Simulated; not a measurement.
The system is CuO.

```xyz
4
Lattice="1.9910 -2.1536 0.0000 1.9910 2.1536 0.0000 0.0000 0.0000 5.1559" Properties=species:S:1:pos:R:3 pbc="T T T"
Cu    0.9955   -1.0768    0.0000
Cu    0.9955    1.0768    2.5780
O     1.9910    0.0000    1.2890
O     1.9910    0.0000    3.8669
```

Measurements of this composition are mostly on another form, of space group No. 15.

| Property | Result |
| --- | --- |
| Program | unnamed code |
| Task | relaxation of cell and atoms |
| Functional | PBEsol |
| Potentials or basis | built-in PAW |
| Cutoff | 420 eV (not typed: the program's choice for these potentials) |
| k mesh | 9 × 9 × 5 |
| Occupations | fermi-dirac, width 0.05 eV |
| Spin | no spin polarisation |
| Hubbard terms | Cu d U = 4 eV |

At the start: volume 11.05 Å³/atom.

Question: How do energy, volume and symmetry change on relaxing?

Answer: It ends after 10 steps and the volume is 10.80 Å³/atom (-2.3 %); space group P4_2/mmc (No. 131, to 0.05 Å).

Step by step:
| step | energy change (eV) | largest force (eV/Å) | volume (Å³) |
| --- | --- | --- | --- |
| 1 | 0.0000 | 0.0000 | 44.21 |
| 2 | -0.0126 | 0.0000 | 43.70 |
| 3 | -0.0194 | 0.0000 | 43.12 |
| 4 | -0.0199 | 0.0000 | 43.22 |
| 5 | -0.0200 | 0.0000 | 43.21 |
| 6 | -0.0169 | 0.0000 | 43.21 |
| 7 | -0.0173 | 0.0000 | 43.19 |
| 8 | -0.0174 | 0.0000 | 43.19 |
| 9 | -0.0175 | 0.0000 | 43.20 |
| 10 | -0.0175 | 0.0000 | 43.20 |

Final structure:
```xyz
4
Lattice="2.0477 -2.0638 0.0000 2.0477 2.0638 0.0000 0.0000 0.0000 5.1109" Properties=species:S:1:pos:R:3 pbc="T T T"
Cu    1.0238   -1.0319    0.0000
Cu    1.0238    1.0319    2.5554
O     2.0477    0.0000    1.2777
O     2.0477    0.0000    3.8331
```

Caveat: the plane-wave basis is chosen anew once the cell has moved, so the energies of steps on either side of that aren't comparable; the pressure holds a Pulay correction of +0.7 GPa for the finite cutoff; the run has no spin polarisation; U without spin polarisation on a metal has little footing; the PAW data sets come from PBE, with cores solved anew for the run's functional, which leaves a small shift of forces and pressure.

Time and hardware: the PBEsol+U cell relaxation behind this (4 atoms in its input) took 2.1 min of wall time on 2 threads of Intel Xeon at 2.5 GHz (Skylake/Cascade Lake), with a peak memory of 0.46 GiB. Launch command: `dft run input.yaml --threads 2 --pin off --max-ram 5632MiB --backend cpu --events-out ev --progress --plain --runs-dir out`. The host was shared, so the time is rough. The program was a development build.
